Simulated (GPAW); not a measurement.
CuI (Marshite):

```
I Cu
1.0
     0.00000    3.03150    3.03150
     3.03150    0.00000    3.03150
     3.03150    3.03150    0.00000
I Cu
1 1
Direct
  0.00000 0.00000 0.00000
  0.75000 0.75000 0.75000
```

```yaml
Program: GPAW 26.7.0
Task: relaxation of cell and atoms
Functional: PBEsol
Potentials_or_basis: PAW data sets generated in the run's folder for this functional
Cutoff: 600 eV
Basis: pw
k_mesh: 8 × 8 × 8
Occupations: fermi-dirac, width 0.05 eV
Spin: no spin polarisation
```

At the start: pressure -1.9 GPa; volume 27.86 Å³/atom.

**Question.** Where does the relaxation end?

**Answer.** Over 4 steps the energy falls by 7.2 meV/atom and the volume is 26.65 Å³/atom (-4.4 %); space group F-43m (No. 216, to 0.05 Å).

Step by step:
| step | energy change (eV) | largest force (eV/Å) | pressure (GPa) | volume (Å³) |
| --- | --- | --- | --- | --- |
| 1 | 0.0000 | 0.0000 | -1.93 | 55.72 |
| 2 | -0.0043 | 0.0000 | -1.65 | 55.32 |
| 3 | -0.0143 | 0.0000 | 0.14 | 53.13 |
| 4 | -0.0145 | 0.0000 | -0.01 | 53.29 |

Final structure:
```yaml
crystal:
  lattice:
    - [0.00000, 2.98683, 2.98683]
    - [2.98683, 0.00000, 2.98683]
    - [2.98683, 2.98683, 0.00000]
  atoms:
    - { symbol: I, position: [0.00000, 0.00000, 0.00000] }
    - { symbol: Cu, position: [0.75000, 0.75000, 0.75000] }
```

Caveat: with this Cu data set, volumes or pressures lay over 1.5 % or 2 GPa off other programs in two to four cells of ten; the real-space grid changes only in steps as the cell moves.

The PBEsol cell relaxation behind this (2 atoms in its input) took 54 s (wall time) on one thread of Intel Xeon Platinum 8375C (Ice Lake). The host was shared with other jobs.
